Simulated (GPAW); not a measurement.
Crystal: PbO (Litharge).

```xyz
4
Lattice="3.9900 0.0000 0.0000 0.0000 3.9900 0.0000 0.0000 0.0000 5.0100" Properties=species:S:1:pos:R:3 pbc="T T T"
Pb    1.9950    0.0000    3.8076
Pb    0.0000    1.9950    1.2024
O     1.9950    1.9950    0.0000
O     0.0000    0.0000    0.0000
```

Program: GPAW 26.7.0. Alike in all runs: task single point; no spin polarisation; cell as given; k mesh 6 × 6 × 5; smearing fermi-dirac 0.05 eV.

**Question.** Order these runs on this cell by their pressure, lowest first.
A. level PBE; potentials or basis GPAW PAW data sets (gpaw-data 1.2.1), pw; cutoff (eV) 600
B. level PBEsol; potentials or basis PAW data sets generated in the run's folder for this functional, pw; cutoff (eV) 650
C. level LDA; potentials or basis the program's PAW data sets (release 1.2.1) made for this functional, pw; cutoff (eV) 600

**Answer.** C (-6.6 GPa), B (-2.7 GPa), A (0.0 GPa).

Caveats: the cutoff is short for stress and forces, so pressures can be off by a GPa or more.

Wall time of the runs with 4 atoms in the input: LDA single point, 27 s on one thread of Intel Xeon 6975P-C (Granite Rapids); PBE single point, 51 s on one thread of Arm Neoverse V2; PBEsol single point, 91 s on one thread of AMD EPYC 7R43 (Zen 3). Each time covers all that its run computed. The hosts were shared with other jobs.
